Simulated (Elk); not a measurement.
Files that Elk wrote for PrIn, in atomic units. The calculation used Elk 11.2.3 with local patches, DFT, PBE, all-electron APW+lo, Dirac cores, scalar-relativistic bands.

```
CELL_PARAMETERS angstrom
3.89873 0.00000 0.00000
0.00000 3.89873 0.00000
0.00000 0.00000 3.89873
ATOMIC_POSITIONS crystal
Pr 0.50000 0.50000 0.50000
In 0.00000 0.00000 0.00000
```

The cell is the one relaxed in the Materials Project (mp-20023), not relaxed further here; entries there can be hypothetical.

The runs use a Γ-centred 8×8×8 k mesh, Fermi–Dirac smearing of 0.0272 eV, R·Kmax = 8 on the mean sphere radius, lmax = 10, spin-polarised from start moments Pr1 up, ending with a cell moment of 2.73 μB; no run of a second program bears this one out, and levels, gaps and moments can depend on Elk's basis and start.

Where the f shell is localised, expect the real compound to differ from this run without U.

EVALCORE.OUT

```
Species :    1 (Pr), atom :    1
 n =  1, l =  0, k =  1 :   -1535.067575    
 n =  2, l =  0, k =  1 :   -246.5900904    
 n =  2, l =  1, k =  1 :   -233.0198927    
 n =  2, l =  1, k =  2 :   -215.2983894    
 n =  3, l =  0, k =  1 :   -52.98224684    
 n =  3, l =  1, k =  1 :   -47.21437200    
 n =  3, l =  1, k =  2 :   -43.70377346    
 n =  3, l =  2, k =  2 :   -33.64542537    
 n =  3, l =  2, k =  3 :   -32.88903025    
 n =  4, l =  0, k =  1 :   -10.28939878    
 n =  4, l =  1, k =  1 :   -8.129298206    
 n =  4, l =  1, k =  2 :   -7.370485093    
 n =  4, l =  2, k =  2 :   -3.822843674    
 n =  4, l =  2, k =  3 :   -3.689096382    
Species :    2 (In), atom :    1
 n =  1, l =  0, k =  1 :   -1018.899153    
 n =  2, l =  0, k =  1 :   -152.1566444    
 n =  2, l =  1, k =  1 :   -141.8627772    
 n =  2, l =  1, k =  2 :   -134.1127724    
 n =  3, l =  0, k =  1 :   -28.52768652    
 n =  3, l =  1, k =  1 :   -24.37436598    
 n =  3, l =  1, k =  2 :   -22.97436807    
 n =  3, l =  2, k =  2 :   -15.63126824    
 n =  3, l =  2, k =  3 :   -15.34442107    
 n =  4, l =  0, k =  1 :   -3.963388736
```

LINENGY.OUT

```
Species : 1 (Pr), atom : 1
 APW functions :
  l = 0, energy derivative = 0 :   0.1500000000    
  l = 1, energy derivative = 0 :   0.1500000000    
  l = 2, energy derivative = 0 :   0.1500000000    
  l = 3, energy derivative = 0 :   0.1500000000    
  l = 4, energy derivative = 0 :   0.1500000000    
  l = 5, energy derivative = 0 :   0.1500000000    
  l = 6, energy derivative = 0 :   0.1500000000    
  l = 7, energy derivative = 0 :   0.1500000000    
  l = 8, energy derivative = 0 :   0.1500000000    
  l = 9, energy derivative = 0 :   0.1500000000    
  l = 10, energy derivative = 0 :   0.1500000000    
 local-orbital functions :
  l.o. = 1, l = 0, energy derivative = 0 :   0.1500000000    
  l.o. = 1, l = 0, energy derivative = 1 :   0.1500000000    
  l.o. = 2, l = 1, energy derivative = 0 :   0.1500000000    
  l.o. = 2, l = 1, energy derivative = 1 :   0.1500000000    
  l.o. = 3, l = 2, energy derivative = 0 :   0.1500000000    
  l.o. = 3, l = 2, energy derivative = 1 :   0.1500000000    
  l.o. = 4, l = 3, energy derivative = 0 :   0.1500000000    
  l.o. = 4, l = 3, energy derivative = 1 :   0.1500000000    
  l.o. = 5, l = 0, energy derivative = 0 :   0.1500000000    
  l.o. = 5, l = 0, energy derivative = 0 :   -1.034402977    
  l.o. = 6, l = 1, energy derivative = 0 :   0.1500000000    
  l.o. = 6, l = 1, energy derivative = 0 :  -0.3538019998    
  l.o. = 7, l = 3, energy derivative = 0 :   0.1500000000    
  l.o. = 7, l = 3, energy derivative = 1 :   0.1500000000    
  l.o. = 7, l = 3, energy derivative = 2 :   0.1500000000    
Species : 2 (In), atom : 1
 APW functions :
  l = 0, energy derivative = 0 :   0.1500000000    
  l = 1, energy derivative = 0 :   0.1500000000    
  l = 2, energy derivative = 0 :   0.1500000000    
  l = 3, energy derivative = 0 :   0.1500000000    
  l = 4, energy derivative = 0 :   0.1500000000    
  l = 5, energy derivative = 0 :   0.1500000000    
  l = 6, energy derivative = 0 :   0.1500000000    
  l = 7, energy derivative = 0 :   0.1500000000    
  l = 8, energy derivative = 0 :   0.1500000000    
  l = 9, energy derivative = 0 :   0.1500000000    
  l = 10, energy derivative = 0 :   0.1500000000    
 local-orbital functions :
  l.o. = 1, l = 0, energy derivative = 0 :   0.1500000000    
  l.o. = 1, l = 0, energy derivative = 1 :   0.1500000000    
  l.o. = 2, l = 1, energy derivative = 0 :   0.1500000000    
  l.o. = 2, l = 1, energy derivative = 1 :   0.1500000000    
  l.o. = 3, l = 2, energy derivative = 0 :   0.1500000000    
  l.o. = 3, l = 2, energy derivative = 1 :   0.1500000000    
  l.o. = 4, l = 1, energy derivative = 0 :   0.1500000000    
  l.o. = 4, l = 1, energy derivative = 0 :   -2.437014218    
  l.o. = 5, l = 2, energy derivative = 0 :   0.1500000000    
  l.o. = 5, l = 2, energy derivative = 0 :  -0.2471958122
```

LSJ.OUT

```
Expectation values are computed only over the muffin-tin
Species : 1 (Pr)
 atom : 1
  L :   0.6271812781E-17 -0.4120427465E-17 -0.3467344193E-15
  S :    0.000000000       0.000000000       1.187637391    
  J :   0.6271812781E-17 -0.4120427465E-17   1.187637391    
Species : 2 (In)
 atom : 1
  L :  -0.1404037599E-18  0.1175915932E-18 -0.8880354829E-15
  S :    0.000000000       0.000000000      0.1161197549E-01
  J :  -0.1404037599E-18  0.1175915932E-18  0.1161197549E-01
```

The reference level, the Fermi level, lies at 0.26439 Ha. How far below it, in eV, is the 4d3/2 level of the first atom?

111.22 eV.

Run time: the Elk run behind this (2 atoms in its input) needed 4.1 min of wall time on one thread (processor not recorded).
